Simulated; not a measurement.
TlSn: strain energy, fitted

TlSn, P4/mmm, a = 3.311 Å, c = 5.411 Å. The structure is a COD entry; whether it is the stable form wasn't checked. The program: PBE, PAW, 420 eV, Γ-centred 12×12×8 mesh on 2 atoms, Gaussian smearing 0.10 eV; no spin polarisation. Series: shear of c along a, cell held, atoms fixed by symmetry; x is the strain in per cent (engineering shear). y is the free energy over the unstrained cell, V0 = 29.665 Å³/atom. Symmetry makes y even in x.

```
x (%) y (meV/atom)
  0.0          0.00
  1.5          0.15
  3.0          0.59
  4.5             ?
  6.0          2.19
  9.0          5.04
```

Task: Fit y = c2 x² + c4 x⁴ to the other rows, turn c2 into a modulus, and predict the missing energy.

Result: Least squares on the rows shown. y = 0.06067 x² + 1.863×10⁻⁵ x⁴. In eV per unit strain² c2 is 0.6067; this is the shear stiffness (E = ½ C V0 γ²): 2 × 0.6067 × 160.2 / (29.665) = 6.6 GPa. With a term in x⁶ added, the coefficient of x² becomes 0.06797, 12 % more, which shows how far this figure hangs on the form. At x = 4.5 the fit asked for gives 1.24 meV/atom. The run gave 1.27 meV/atom, so the fit is 0.03 meV/atom too low, within twice the rms miss on the fitted rows (0.02 meV/atom).

Spin–orbit coupling is left out, which can shift energies with elements as heavy as these.

Time and hardware: 6 of the runs behind this (PBE single point; inputs of 2 atoms) took 7.5 to 19 s of wall time each (median 18 s), on one thread (processor not recorded). The program was a development build.
